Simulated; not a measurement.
**Zr3N4: Field gradients at the nuclei**

The cell is a structure deposited in the COD, atoms as given.

Space group I-43d (No. 220); a = 6.7400 Å.

| site | Wyckoff | site symmetry | x | y | z |
| --- | --- | --- | --- | --- | --- |
| Zr | 12a | -4.. | 0.3750 | 0.0000 | 0.2500 |
| N | 16c | .3. | 0.0630 | 0.0630 | 0.0630 |

One atom of each set is listed; the run and its k-mesh use a cell of 14 atoms with edges of 5.84, 5.84, 5.84 Å.

Method: Kohn–Sham DFT, PBE, plane waves and PAW, scalar-relativistic, 420 eV cutoff, Γ-centred 6×6×6 k-points, Fermi–Dirac smearing 0.02 eV.

C_Q = eQV_zz/h, which is 24.18 MHz for Q = 1 b and V_zz = 10²¹ V/m²; η = (V_xx − V_yy)/V_zz.

Zr-91: I = 5/2, Q = -176.0 mb; 14N: I = 1, Q = 20.44 mb. Q values from Pyykkö, Mol. Phys. 116, 1328 (2018).

Problem. Which values are expected at the nuclei?

Solution. 

```tsv
site	atoms	first shell	V_xx, V_yy, V_zz (10²¹ V/m²)	η	C_Q (MHz)
Zr	6	8 N at 2.19–2.49 Å	-7.00, -7.00, 14.01	0.00	-59.6
N	8	6 Zr at 2.19–2.49 Å	-0.44, -0.44, 0.89	0.00	0.438
```

An axis of threefold or higher order runs through Zr and N, so V_zz lies along it and η is zero.

The calculated pressure of 8 GPa (PBE) comes partly from the unrelaxed atoms: it is 4.2 GPa once they are relaxed in the same cell. The largest force is 0.3 eV/Å, so the atoms aren't at the calculated equilibrium and relaxing them would move these values. Without spin–orbit coupling (the program notes it for Zr) the gradients can shift by some per cent, and by up to a factor of two, as the program warns. With a gap of 0.7 eV on this mesh, small gradients can still move by 0.1 × 10²¹ V/m² or more as the k-mesh gets denser.

The run took 6.9 s of wall time (23 s of CPU time) and 0.66 GiB at its peak, on 4 threads of Intel Xeon Platinum 8259CL CPU @ 2.50GHz (Skylake/Cascade Lake) (x86_64; 16 cores open to the job, memory cap 8.0 GiB, no GPU), a shared host with a load of 0.6 a core.
